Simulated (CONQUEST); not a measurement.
## SnTe under changes of volume

One of the cells (31.281 Å³/atom); the others are scaled copies at fixed shape and fractional positions:

```
Te Sn
1.0
     4.45597    0.00000    0.00000
     0.00000    4.45597    0.00000
     0.00000    0.00000    6.30170
Te Sn
2 2
Direct
  0.00000 0.00000 0.50000
  0.50000 0.50000 0.00000
  0.00000 0.00000 0.00000
  0.50000 0.50000 0.50000
```

```yaml
Program: CONQUEST 1.3
Functional: PBE
Potentials_or_basis: PseudoDojo NC PBE, DZP, grid of 48 × 48 × 60 points
k_mesh: 6 × 6 × 4
Occupations: fermi-dirac, width 0.05 eV
Spin: no spin polarisation
```

| volume (Å³/atom) | energy over the lowest point (meV/atom) | pressure (GPa) |
| --- | --- | --- |
| 29.404 | 65.49 | 6.3 |
| 30.030 | 44.04 | 4.8 |
| 30.656 | 27.13 | 3.8 |
| 31.281 | ? | ? |
| 31.907 | 6.67 | 1.5 |
| 32.532 | 1.80 | 0.9 |
| 33.158 | 0.00 | 0.0 |

Q: What does the run at 31.281 Å³/atom give?

A: Energy over the lowest point 14.58 meV/atom; pressure 2.6 GPa.

Worked out: A Birch-Murnaghan fit of order 3 (a polynomial in V^(-2/3)) to the other rows has its minimum at 33.23 Å³/atom, just outside them, with B0 = V·E''(V) = 37 GPa and B' = 5.1. It gives 15.00 meV/atom at 31.281 Å³/atom, against the run's 14.58, and -dE/dV = 2.6 GPa, against 2.6.

Energies are extrapolated to zero smearing.

Caveats: the basis of atomic orbitals isn't converged, which shifts pressures, moduli and gaps; the run breaks the cell's symmetry a little (some runs).

Time and hardware: 7 timed runs behind this (PBE equation of state) needed 44 to 57 s of wall time each (median 48 s), on one thread of Intel Xeon Platinum 8488C (Sapphire Rapids). Launch command: `Conquest`. The hosts were shared with other jobs, which can slow a run.
